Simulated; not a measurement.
## YN: how strain makes field gradients

```yaml
crystal:
  lattice:
    - [0.00000, 2.43850, 2.43850]
    - [2.43850, 0.00000, 2.43850]
    - [2.43850, 2.43850, 0.00000]
  atoms:
    - { symbol: Y, position: [0.00000, 0.00000, 0.00000] }
    - { symbol: N, position: [0.50000, 0.50000, 0.50000] }
```

Atoms are numbered in the order listed.

The geometry is COD entry 9008768, unchecked; take it as a test cell.

Theory: DFT, LDA, all-electron PAW with datasets made for the crystal, scalar-relativistic.

The runs use a Γ-centred 9×9×9 k mesh, Fermi–Dirac smearing of 0.03 eV, cutoff 280 eV (chosen by the program for this cell), no spin polarisation.

The strain is applied along the Cartesian axes of the cell as listed (the other components stay zero). Fractional coordinates are held (clamped ions).

The columns are Cartesian components of the electric field gradient at the nuclei, in 10²¹ V/m².

No spin–orbit coupling: at heavy atoms the gradients can be off by tens of per cent for that reason.

Only quantities that a quadratic follows smoothly over the whole series are listed; rougher ones are left out.

| εzz | Vzz at Y1 | Vzz at N2 |
| --- | --- | --- |
| -0.0300 | -4.89 | -0.94 |
| -0.0200 | -3.18 | -0.62 |
| 0.0000 | 0.00 | 0.00 |
| 0.0100 | 1.48 | 0.31 |

Task: Fit the series and give the gradient–strain slopes.

Result: Least-squares fits y = p0 + p1 x + p2 x² to the rows give Vzz at Y1: p1 = 152, p2 = -380; Vzz at N2: p1 = 30.9, p2 = -17. The slopes p1 are in 10²¹ V/m² per unit strain, for clamped ions.

Task: One run, at εzz = -0.0100, is withheld. Predict its row.

Result: The fits give -1.55, -0.31; the run gave -1.55, -0.31.

Timing: 5 timed runs behind this (inputs of 2 atoms) needed 3.5 to 4.4 s of wall time each (median 3.5 s), on one thread of Intel Xeon 6975P-C (Granite Rapids). Launch command: `dft run input.yaml --threads 1 --pin off --max-ram 3072MiB --backend cpu --events-out ev --progress --plain --runs-dir out`. The hosts were shared with other jobs. The program was a development build.
